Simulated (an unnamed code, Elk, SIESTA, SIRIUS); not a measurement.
## One calculation of SrCl2, 4 ways

```
Sr Cl
1.0
     0.00000    3.48835    3.48835
     3.48835    0.00000    3.48835
     3.48835    3.48835    0.00000
Sr Cl
1 2
Direct
  0.00000 0.00000 0.00000
  0.75000 0.75000 0.75000
  0.25000 0.25000 0.25000
```

Alike in all runs: task equation of state; functional PBEsol; k mesh 7 × 7 × 7; occupations fermi-dirac, width 0.05 eV; no spin polarisation; no spin-orbit coupling.

```
                                                                                                           program and potentials  plane-wave cutoff (eV)         notes  equilibrium volume (Å³/atom)  bulk modulus (GPa)
                                                                                            Elk, all-electron APW+lo, large basis                       -             -                         27.47                38.1
                                                                                    SIRIUS, all-electron FP-LAPW, apw+lo standard                       -             -                         27.48                38.5
SIESTA, files PseudoDojo sr-pbesol-0.4.1-standard, DZP (energy shift 0.003 Ry; two zetas on semicore shells; d shell added on Sr)                       -  atomic basis                         27.67                40.0
                                                                                  unnamed, all-electron LAPW, scalar-relativistic                       -             -                         27.47                38.0
```

The equilibrium volume spans 27.47 (Elk, all-electron APW+lo, large basis) to 27.67 Å³/atom (SIESTA, files PseudoDojo sr-pbesol-0.4.1-standard, DZP (energy shift 0.003 Ry; two zetas on semicore shells; d shell added on Sr)), with all-electron results at 27.47 to 27.48. The bulk modulus spans 38.0 (unnamed code, all-electron LAPW, scalar-relativistic) to 40.0 GPa (SIESTA, files PseudoDojo sr-pbesol-0.4.1-standard, DZP (energy shift 0.003 Ry; two zetas on semicore shells; d shell added on Sr)), with all-electron results at 38.0 to 38.5. The bulk modulus of SIESTA, files PseudoDojo sr-pbesol-0.4.1-standard, DZP (energy shift 0.003 Ry; two zetas on semicore shells; d shell added on Sr) lies far from the others; the cause wasn't traced. Rows in atomic bases carry the error of their basis and grid, which can be large.

Differences between rows come from potentials, basis sets and numerical settings, since the functional is the same but for its coding. Runs on potential files found faulty are left out.

Wall times with 3 atoms in the input: PBEsol equation of state in the unnamed code, 23 s on 2 threads. The hosts were shared with other jobs. The unnamed code was a development build.
